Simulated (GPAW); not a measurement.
TePtSe:

```xyz
3
Lattice="3.9077 0.0000 0.0000 -1.9538 3.3841 0.0000 0.0000 0.0000 5.3424" Properties=species:S:1:pos:R:3 pbc="T T T"
Pt    0.0000    2.2561    5.3023
Te    0.0000    0.0000    1.3496
Se    1.9538    1.1280    4.0330
```

The cell comes from a database or a generator and needn't be the stable form of this composition.

Base run:

| Property | Result |
| --- | --- |
| Program | GPAW 26.7.0 |
| Functional | LDA |
| Potentials or basis | the program's PAW data sets (release 1.2.1) made for this functional |
| Cutoff | 450 eV |
| Basis | pw |
| k mesh | 6 × 6 × 4 |
| Occupations | fermi-dirac, width 0.05 eV |
| Spin | no spin polarisation |

Its results: pressure -5.4 GPa; largest force 0.237 eV/Å.

**Question.** After a change of settings the same cell gave: pressure -2.8 GPa; largest force 0.049 eV/Å. Which change was it?
A. functional from LDA to r2SCAN; potentials or basis from the program's PAW data sets (release 1.2.1) made for this functional to GPAW PAW data sets (gpaw-data 1.2.1); cutoff from 450 eV to 600 eV
B. cutoff from 450 eV to 600 eV
C. functional from LDA to PBEsol; potentials or basis from the program's PAW data sets (release 1.2.1) made for this functional to PAW data sets generated in the run's folder for this functional; cutoff from 450 eV to 600 eV

**Answer.** C.

Caveats: the cutoff is short for stress and forces, so pressures can be off by a GPa or more (some runs).

Not every run made on this cell is shown here.

Wall-clock times with 3 atoms in the input: LDA single point, 13 s; LDA band structure, 86 s; PBEsol band structure, 92 s; r2SCAN band structure, 4.1 min. They ran on one thread of Arm Neoverse V2. This isn't a like-for-like benchmark. The hosts were shared, so the times are rough.
